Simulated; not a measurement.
The system is CuO (Tenorite).

```xyz
4
Lattice="2.3418 -1.7113 0.0000 2.3418 1.7113 0.0000 -0.8500 0.0000 5.0579" Properties=species:S:1:pos:R:3 pbc="T T T"
Cu    0.7459   -0.8557    2.5289
Cu    1.1709    0.8557    0.0000
O     1.7043    0.2793    3.7934
O     2.1293   -0.2793    1.2645
```

* Program: an electronic-structure code
* Task: relaxation of cell and atoms
* Functional: LDA
* Potentials or basis: built-in PAW
* Cutoff: 420 eV (not typed: the program's choice for these potentials)
* k mesh: 10 × 10 × 5
* Occupations: fermi-dirac, width 0.05 eV
* Spin: no spin polarisation

At the start: volume 10.13 Å³/atom.

**Question.** Where does the relaxation end?

**Answer.** It ends after 20 steps and the volume is 10.27 Å³/atom (+1.3 %); space group P4_2/mmc (No. 131, to 0.05 Å).

Step by step:
```
step  energy change (eV)  largest force (eV/Å)  volume (Å³)
   1              0.0000                0.4730        40.54
   2             -0.0646                0.3613        39.78
   3             -0.1221                0.0535        39.04
   4             -0.1381                0.0373        39.55
   5             -0.1482                0.0543        40.73
   6             -0.1540                0.0002        40.38
   7             -0.1539                0.0005        40.39
   8             -0.1776                0.0015        40.39
   9             -0.1897                0.0056        40.72
  10             -0.1903                0.0002        40.92
  11             -0.1906                0.0002        40.88
  12             -0.2002                0.0014        40.88
  13             -0.2027                0.0014        41.01
  14             -0.2027                0.0010        41.04
  15             -0.2050                0.0006        41.04
  16             -0.2054                0.0004        41.06
  17             -0.2054                0.0001        41.06
  18             -0.2056                0.0000        41.06
  19             -0.2056                0.0005        41.06
  20             -0.2058                0.0006        41.06
```

Final structure:
```cif
data_structure
_symmetry_space_group_name_H-M 'P 1'
_symmetry_Int_Tables_number 1
_cell_length_a 2.8538
_cell_length_b 2.8538
_cell_length_c 5.0419
_cell_angle_alpha 90.013
_cell_angle_beta 90.013
_cell_angle_gamma 89.731
_cell_volume 41.06
loop_
_atom_site_label
_atom_site_type_symbol
_atom_site_fract_x
_atom_site_fract_y
_atom_site_fract_z
_atom_site_occupancy
Cu1 Cu 0.50000 0.00000 0.50000 1
Cu2 Cu 0.00000 0.50000 0.00000 1
O1 O 0.49994 0.50006 0.75000 1
O2 O 0.50006 0.49994 0.25000 1
```

Caveat: the plane-wave basis is chosen anew once the cell has moved, so the energies of steps on either side of that aren't comparable; the pressure holds a Pulay correction of +0.9 GPa for the finite cutoff; the run has no spin polarisation; the PAW data sets come from PBE, with cores solved anew for the run's functional, which leaves a small shift of forces and pressure.

Cost: the LDA cell relaxation behind this (4 atoms in its input) took 2.5 min on 2 threads of Intel Xeon at 2.5 GHz (Skylake/Cascade Lake), with a peak memory of 0.46 GiB. Launch command: `dft run input.yaml --threads 2 --pin off --max-ram 5632MiB --backend cpu --events-out ev --progress --plain --runs-dir out`. The host was shared with other jobs. The program was a development build.
